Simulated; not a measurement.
# Al4C3: a relaxation

The task: find the equilibrium cell of Al4C3.

Method: DFT PBEsol, scalar-relativistic, plane waves, PAW.

## 1. The structure to begin with

Symmetry: R-3m, No. 166, trigonal system. The conventional cell has a = 3.329 Å, b = 3.329 Å, c = 24.980 Å, α = 90.00°, β = 90.00°, γ = 120.00°. Al (site symmetry 3m) has 4 C at 1.94 to 2.22 Å as nearest neighbours. Al (site symmetry 3m) has 4 C at 1.90 to 2.17 Å as nearest neighbours. Around C (site symmetry 3m) lie 5 Al at 1.90 to 2.22 Å. C (site symmetry -3m) has 6 Al at 2.17 Å as nearest neighbours.

Structure file:

```cif
data_structure
_symmetry_space_group_name_H-M 'P 1'
_symmetry_Int_Tables_number 1
_cell_length_a 8.5456
_cell_length_b 8.5456
_cell_length_c 8.5456
_cell_angle_alpha 22.464
_cell_angle_beta 22.464
_cell_angle_gamma 22.464
_cell_volume 79.92
loop_
_atom_site_label
_atom_site_type_symbol
_atom_site_fract_x
_atom_site_fract_y
_atom_site_fract_z
_atom_site_occupancy
Al1 Al 0.12800 0.12800 0.12800 1
Al2 Al 0.87200 0.87200 0.87200 1
Al3 Al 0.29300 0.29300 0.29300 1
Al4 Al 0.70700 0.70700 0.70700 1
C1 C 0.21700 0.21700 0.21700 1
C2 C 0.78300 0.78300 0.78300 1
C3 C 0.00000 0.00000 0.00000 1
```

The structure comes from the Crystallography Open Database.

## 2. Probe: one point at the start

input.yaml reads:

```yaml
crystal:
  lattice:
    - [1.6645003098, 0.9609997019, 8.32667]
    - [-1.6645003098, 0.9609997019, 8.32667]
    - [0.0, -1.9219994038, 8.32667]
  atoms:
    - { symbol: Al, position: [0.128, 0.128, 0.128] }
    - { symbol: Al, position: [0.872, 0.872, 0.872] }
    - { symbol: Al, position: [0.293, 0.293, 0.293] }
    - { symbol: Al, position: [0.707, 0.707, 0.707] }
    - { symbol: C, position: [0.217, 0.217, 0.217] }
    - { symbol: C, position: [0.783, 0.783, 0.783] }
    - { symbol: C, position: [0.0, 0.0, 0.0] }
basis:
  ecutwfc: 420
kpoints:
  mp_grid: { grid: [6, 6, 6] }
hamiltonian:
  xc: pbesol
scf:
  occupations: { method: gaussian, width: 0.1 }
output:
  forces: true
  stress: true
  eigenvalues: true
```

Launch:

```
$ dft run input.yaml --threads 4 --pin off --max-ram 9216MiB --backend cpu --events-out ev --progress --plain --runs-dir out
```

Log, cut to the lines that bear on the results:

```text
Warning: RAYON_NUM_THREADS=4 ignored (pool sized by the plan → 4); use --threads N
[...]
Pseudopotentials: kind: paw
Pseudopotential: Al, paw, valence charge 3, recommended cutoff 420 eV (normal), Al.paw
Pseudopotential: C, paw, valence charge 4, recommended cutoff 420 eV (normal), C.paw
Functional definition: PBEsol
[...]
Crystal: 7 atoms, lattice volume = 79.915 Å³
Basis set: ecut = 420 eV, 1569 PW (Γ), FFT grids on a1−a3, a2−a3, a3, exchange–correlation on 48×48×120 points (8 copies of the dense FFT grid, shifted against one another)
Bands: 19, of which v1, the nominal top of the filled ones, is band 12 counted from 1 (11 counted from 0)
Symmetry: 12 space group operations
Space group: R-3m (ITA 166), of the structure as read, at distance tolerance 4.3e-5 Å
k-points: 32 of 216
[...]
SCF iter   1: F=—  HF=-2838.886750 eV  |F-HF|=—  |Δ(HF+E_count)|=         —  Δρ=6.22e-3  dr2=4.13e-2  ethr=1.77e-3  ⟨swp⟩=6.4  Hψ=3646  notcnv=0
[...]
SCF iter   6: F=-2838.874767 eV  HF=-2838.874767 eV  |F-HF|=4.74e-9  |Δ(HF+E_count)|=   9.06e-8  Δρ=7.59e-6  dr2=3.70e-8  ethr=4.17e-10  ⟨swp⟩=8.1  Hψ=2648  notcnv=0
[...]
SCF converged after 6 iterations
Free energy (F): -2838.874767 eV
[...]
E sigma→0 (E₀):  -2838.874767 eV
Fermi energy:    8.753025 eV
[...]
--- Forces (eV/Å), atoms counted from 1 ---
  atom   1  Al     0.00000000     0.00000000     0.58603929
  atom   2  Al     0.00000000    -0.00000000    -0.58603929
  atom   3  Al    -0.00000000     0.00000000     0.59238641
  atom   4  Al     0.00000000    -0.00000000    -0.59238641
  atom   5  C     -0.00000000    -0.00000000    -0.20330451
  atom   6  C     -0.00000000     0.00000000     0.20330451
  atom   7  C      0.00000000     0.00000000    -0.00000000
[...]
--- Stress (GPa, compression-positive) ---
        1.198571       0.000000       0.000000
        0.000000       1.198571       0.000000
        0.000000       0.000000       0.990569
  P = ⅓ Tr σ = 1.1292 GPa (11.292 kbar)
--- Band table (eV; the first three rows and the last of 32) ---
  k-point 0: bands = ["-5.5181", "-4.2382", "-3.3138", "2.4183", "2.7854", "7.0139", "7.0139", "7.3340", "7.3340", "7.8448", "8.0713", "8.0713", "11.2497", "12.1488", "13.6146", "13.8600", "13.8600", "15.3545"]
[...]
```

Run time: 1.1 s. Hardware: 4 threads of Arm Neoverse V1, shared host; peak memory 0.36 GiB.

The probe gives pressure 1.1 GPa, largest force 0.59 eV/Å, gap on this mesh 1.37 eV. The gap decides the next run's mesh: 12×12×12 points and a smearing of 0.02 eV.

(Part 1 of 2 ends here.)
